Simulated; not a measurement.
Runs of the program on LiH. It takes space group Fm-3m (No. 225, cubic). Conventional cell: a = 4.074 Å, b = 4.074 Å, c = 4.074 Å, α = 90.00°, β = 90.00°, γ = 90.00°. Li (site symmetry m-3m) is surrounded by 6 H at 2.04 Å. H (site symmetry m-3m) has 6 Li at 2.04 Å as nearest neighbours.

| task | level | potentials or basis | k mesh | cutoff (eV) | basis error allowed | gap on the mesh (eV) | pressure (GPa) | V0 of scaled cells (Å³/atom) | B0 (GPa) |
| --- | --- | --- | --- | --- | --- | --- | --- | --- | --- |
| single point | HSE06 | all-electron PAW datasets made for the crystal | 8 × 8 × 8 | 220 | - | (b) | -2.2 | - | - |
| single point | PBE | all-electron LAPW, scalar-relativistic | 11 × 11 × 11 | 176 | 0.001 eV/atom | 3.20 | -1.7 | - | - |
| band structure | r2SCAN | all-electron LAPW, scalar-relativistic | 11 × 11 × 11 | 176 | 0.001 eV/atom | 3.85 | -1.7 | - | - |
| equation of state | PBE | all-electron LAPW, scalar-relativistic | 11 × 11 × 11 | - | 0.0005 eV/atom | - | - | (a) | 36 |
| band structure | PBE | all-electron LAPW, scalar-relativistic | 11 × 11 × 11 | 176 | 0.001 eV/atom | 3.20 | -1.7 | - | - |
| equation of state | r2SCAN | all-electron LAPW, scalar-relativistic | 11 × 11 × 11 | - | 0.001 eV/atom | - | - | 8.03 | 36 |

Alike in all rows: no spin polarisation; cell as given; smearing fermi-dirac 0.05 eV.

Fill in the values left out.

(a) 8.04; (b) 4.00.

Caveats: the mesh misses the band edges, which the band path finds closer together (some runs); the program warned that the printed levels may be off, so bands, gaps and densities of states are rough (some runs); an odd mesh through Γ misses points on the zone boundary, where band edges often lie (some runs).

Wall times with 2 atoms in the input: PBE single point, 0.72 s; PBE band structure, 2.6 s; r2SCAN band structure, 3.4 s; PBE equation of state, 5.1 s; r2SCAN equation of state, 16 s; HSE06 single point, 43 s. They ran on one thread of AMD EPYC 9R45 (Zen 5) or Arm Neoverse V1. Launch command of the longest: `dft run input.yaml --threads 1 --pin off --max-ram 3072MiB --backend cpu --events-out ev --progress --plain --runs-dir out`. The times give a sense of scale, and aren't a controlled comparison. The hosts were shared, and the program was a development build.
